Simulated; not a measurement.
**MoPt2: strain energy, fitted**

MoPt2, Immm, a = 2.745 Å, b = 3.933 Å, c = 8.263 Å. The structure is a COD entry; whether it is the stable form wasn't checked. The program: PBEsol, PAW, 420 eV, Γ-centred 14×10×6 mesh on 6 atoms, Gaussian smearing 0.10 eV; no spin polarisation. Series: uniaxial strain along a, with b, c and atoms relaxed; x is the strain in per cent. y is the free energy over the unstrained cell, V0 = 14.867 Å³/atom.

```tsv
x (%)	y (meV/atom)
-3.0	?
-2.0	8.49
-1.0	2.13
0.0	0.00
1.0	1.46
2.0	5.94
3.0	12.95
```

Q: Fit y = c2 x² + c3 x³ to the other rows, turn c2 into a modulus, and predict the missing energy.

A: Least squares on the rows shown. y = 1.8355 x² − 0.13673 x³. In eV per unit strain² c2 is 18.36; this is Young's modulus along the axis (E = ½ Y V0 ε²): 2 × 18.36 × 160.2 / (14.867) = 396 GPa. The unstrained cell keeps some stress along the strain, worth a slope of -0.18 meV/atom per %, which the form leaves out. With a term in x⁴ added, the coefficient of x² becomes 1.720, 6 % less, which shows how far this figure hangs on the form. At x = -3.0 the fit asked for gives 20.21 meV/atom. The run gave 19.78 meV/atom, so the fit is 0.43 meV/atom too high, 2.2 % of the span of the series, against an rms of 0.20 meV/atom on the fitted rows. The row lies outside the fitted range. With a term in x⁴ added, a fit to the same known rows predicts 21.62 meV/atom, further off still.

Spin–orbit coupling is left out, which can shift energies with elements as heavy as these.

Wall times with 6 atoms in the input, where recorded: PBEsol single point, 40 s on one thread of Arm Neoverse V2; PBEsol cell relaxation (6 runs), 4.4 to 6.5 min each on one thread of Arm Neoverse V1. Launch command: `dft run input.yaml --threads 1 --pin off --max-ram 2560MiB --backend cpu --events-out ev --progress --plain --runs-dir out`. The times give a sense of scale, and aren't a controlled comparison. The hosts were shared with other jobs. The program was a development build.
